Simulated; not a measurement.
## Tuning gaps by epitaxial strain

Plane-wave DFT, PBE, scalar-relativistic PAW potentials, cutoff 420 eV, no spin-orbit coupling; no spin polarisation. Equal strain along a and b of the conventional cell, c and the atoms relaxed; gaps sought over the whole zone.

| crystal | strain: gap (eV) |
| --- | --- |
| BaTe (Fm-3m) | -4.5 %: 1.432; -3.0 %: 1.517; -1.5 %: 1.591; +0.0 %: 1.656; +1.5 %: 1.675; +3.0 %: 1.695; +4.5 %: 1.715 |
| ZnS (F-43m) | -3.0 %: 2.034; -2.0 %: 2.032; -1.0 %: 2.025; +0.0 %: 2.018; +1.0 %: 1.933; +2.0 %: 1.852; +3.0 %: 1.775 |
| SiC (F-43m) | -3.0 %: 1.067; -2.0 %: 1.172; -1.0 %: 1.273; +0.0 %: 1.373; +1.0 %: 1.214; +2.0 %: 1.063; +3.0 %: 0.920 |
| SnO (P4/nmm) | -6.0 %: 0.254; -4.0 %: 0.176; -2.0 %: 0.290; +0.0 %: 0.494; +2.0 %: 0.734; +4.0 %: 0.947; +6.0 %: 1.133 |
| AlP (F-43m) | -3.0 %: 1.367; -2.0 %: 1.458; -1.0 %: 1.547; +0.0 %: 1.632; +1.0 %: 1.526; +2.0 %: 1.426; +3.0 %: 1.331 |

What are the slopes on either side of zero strain, and why can they differ?

BaTe (Fm-3m) +43 and +13; ZnS (F-43m) -7 and -85; SiC (F-43m) +100 and -159; SnO (P4/nmm) +102 and +120; AlP (F-43m) +85 and -106 meV per % (over the first step on the compressive side, then on the tensile side; a positive slope means the gap grows as the plane is stretched). The slope drops from the first side to the second in BaTe (Fm-3m), ZnS (F-43m), SiC (F-43m), AlP (F-43m). The gap is the smallest distance between any valence top and conduction valley, so its slope drops where another pair takes over. In BaTe (Fm-3m), ZnS (F-43m), SiC (F-43m), AlP (F-43m) the shear part of the strain lowers the cubic symmetry and splits a degenerate band edge or a set of equal valleys, and whichever member moves into the gap sets it on each side of zero. A crossing can only lower the slope, so where it rises, as in SnO (P4/nmm), the cause is curvature. Relaxations kept the strained cell's symmetry, so distortions at large strain weren't sought, and coherent films seldom hold more than 2 to 3 %. Splitting by shear is how strain cuts scattering and transport mass in Si and Ge channels; masses under strain weren't computed. The slope of one pair of band edges is as a rule more reliable than the Kohn–Sham gap, while the strain at which pairs cross shifts with the functional.

Spin-orbit coupling, left out, matters for the members with heavy elements.

Cost: about 22 core-minutes for the runs cited, on Arm Neoverse V1, AMD EPYC 9R45 (Zen 5), Intel Xeon 6975P-C (Granite Rapids) and other processors (shared hosts).